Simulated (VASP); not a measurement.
**TiAu: equation of state with PBE**

Crystal: TiAu.

```
Au Ti
1.0
     3.32226    0.00000    0.00000
     0.00000    3.32226    0.00000
     0.00000    0.00000    6.10292
Au Ti
2 2
Direct
  0.50000 0.00000 0.63966
  0.00000 0.50000 0.36034
  0.50000 0.00000 0.13550
  0.00000 0.50000 0.86450
```

Measurements of this composition are mostly on another form, of space group No. 51.

```
Program             : VASP 6.6.1
Task                : equation of state
Functional          : PBE
Potentials or basis : VASP PAW PBE potentials, release 64 (Au, Ti_sv)
Cutoff              : 520 eV
k mesh              : 8 × 8 × 5
Occupations         : fermi-dirac, width 0.05 eV
Spin                : no spin polarisation
```

```yaml
Equilibrium_volume: 17.15 Å³/atom
Bulk_modulus_at_fixed_shape_and_positions: 143 GPa
Pressure_derivative_of_the_bulk_modulus: 4.9
```

Energy against volume, from the lowest point:
| volume (Å³/atom) | energy (meV/atom) |
| --- | --- |
| 15.830 | 53.53 |
| 16.167 | 28.58 |
| 16.503 | 11.91 |
| 16.840 | 2.66 |
| 17.177 | 0.00 |
| 17.514 | 3.22 |
| 17.851 | 11.66 |

All runs of the series together: 9.9 min on 1 thread of Intel(R) Xeon(R) Platinum 8488C (Sapphire Rapids) (shared host).

Caveat: the cell was scaled at fixed shape and fractional positions, which overstates the stiffness of a crystal with free parameters, most of all of layers and chains. The run has no spin-orbit coupling, so splittings on Au are missing.
